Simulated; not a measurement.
A sound run on TiNi (P-1), volume scaled by 1.05, start moments a quarter as large (DFT, PBE, PAW with the program's default frozen-core files, scalar-relativistic):

```yaml
crystal:
  lattice:
    - [2.8457939299, 0.0, 0.0]
    - [-0.0013304628, 4.2394806079, 0.0]
    - [-0.4592678414, -0.0092136263, 4.7252908608]
  atoms:
    - { symbol: Ti, position: [0.435392, 0.250447, 0.711678], spin: 0.25 }
    - { symbol: Ti, position: [0.564608, 0.749553, 0.288322], spin: 0.25 }
    - { symbol: Ni, position: [0.979041, 0.75054, 0.821953], spin: 0.375 }
    - { symbol: Ni, position: [0.020959, 0.24946, 0.178047], spin: 0.375 }
magnetization:
  spin_polarized: true
kpoints:
  mp_grid: { grid: [10, 7, 6] }
scf:
  occupations: { method: fermi_dirac, width: 0.05 }
  lower_state_search: "off"
hamiltonian:
  xc: pbe
  pseudopotentials: { kind: paw }
output:
  forces: true
  stress: true
  eigenvalues: true
  write_density: true
  write_potential: true
  elf: true
  volumetric_format: npy
```

It converged in 21 iterations. The moments died out: the run ends unmagnetised. Pressure -6.80 GPa.

A copy of this input with one fault was run (output keys and an iteration cap apart), and the program printed:

```
Error: inconsistent input (scf.occupations.method, magnetization): a σ = 0 step fill (method: fixed, or a smearing width below the step floor) with no hard lock on the total moment puts the same N_el/2 bands in each spin channel, which gives a total moment of zero, but the starting moments sum to +1.2500 μB; make the starting moments (crystal.atoms[].spin / magnetization.per_species / magnetization.initial_magnetization) sum to zero, or set magnetization.spin_locking.lock_magnetization: hard with an even integer magnetization.initial_magnetization, or use a smearing method with a finite width, such as fermi_dirac
```

Problem. What kind of fault is it?

Solution. It is fixed occupations whatever the gap:
```diff
-  occupations: { method: fermi_dirac, width: 0.05 }
+  occupations: { method: fixed }
+  max_iter: 75
```
